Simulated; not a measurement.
Li2VO2:

```xyz
5
Lattice="3.2302 0.0000 0.0000 -1.6151 2.7974 0.0000 0.0000 0.0000 5.1931" Properties=species:S:1:pos:R:3 pbc="T T T"
V     0.0000    0.0000    2.5965
O     1.6151    0.9325    1.3494
O     0.0000    1.8649    3.8437
Li    1.6151    0.9325    4.4939
Li    0.0000    1.8649    0.6992
```

The cell comes from a database or a generator and needn't be the stable form of this composition.

- Program: an electronic-structure code
- Task: single point
- Functional: PBE
- Potentials or basis: built-in PAW
- Cutoff: 420 eV (not typed: the program's choice for these potentials)
- k mesh: 9 × 9 × 5
- Occupations: fermi-dirac, width 0.05 eV
- Spin: collinear spin, ferromagnetic start
- Starting moments: [2.0, 0.0, 0.0, 0.0, 0.0] μB

On this cell: pressure -4.5 GPa; largest force 0.265 eV/Å; net moment 3.00 μB per cell; site moments V +2.27; O +0.03; Li +0.00 μB; band gap on the k mesh 0.53 eV, indirect (least direct gap 0.56 eV).

The same run follows on a disturbed copy (atoms moved at random, drawn with an rms of 0.05 Å):

```
CELL_PARAMETERS angstrom
3.23017 0.00000 0.00000
-1.61509 2.79741 0.00000
0.00000 0.00000 5.19310
ATOMIC_POSITIONS crystal
V 0.99867 0.01577 0.49221
O 0.67608 0.33450 0.26629
O 0.33874 0.67788 0.74826
Li 0.67519 0.34974 0.85634
Li 0.34377 0.67580 0.12851
```

Problem. What changes?

Solution. The energy moves by +6.5 meV/atom; pressure -4.1 GPa; largest force 0.554 eV/Å; net moment 3.00 μB per cell; site moments V +2.19; O +0.03; Li +0.00, +0.01 μB; band gap on the k mesh 0.50 eV, indirect (least direct gap 0.54 eV).

Forces on the atoms (eV/Å):
```
V    0.344 -0.188  0.292
O   -0.276  0.233  0.089
O   -0.022  0.041 -0.552
Li   0.000 -0.077  0.042
Li  -0.047 -0.008  0.129
```

Stress tensor (GPa, compression positive):
```
-4.08 -0.34  0.50
-0.34 -4.67 -0.35
 0.50 -0.35 -3.69
```

Caveats: odd divisions of the mesh miss points on the zone boundary, where band edges often lie, so the gap on the mesh can be too wide.

A k mesh can miss the band edges.

Of two timed runs behind this (PBE single point; inputs of 5 atoms), the shorter needed 4.8 s of wall time and the longer 31 s, on 2 threads of Arm Neoverse V1. Launch command: `dft run input.yaml --threads 2 --pin off --max-ram 5120MiB --backend cpu --events-out ev --progress --plain --runs-dir out`. The hosts were shared, and the program was a development build.
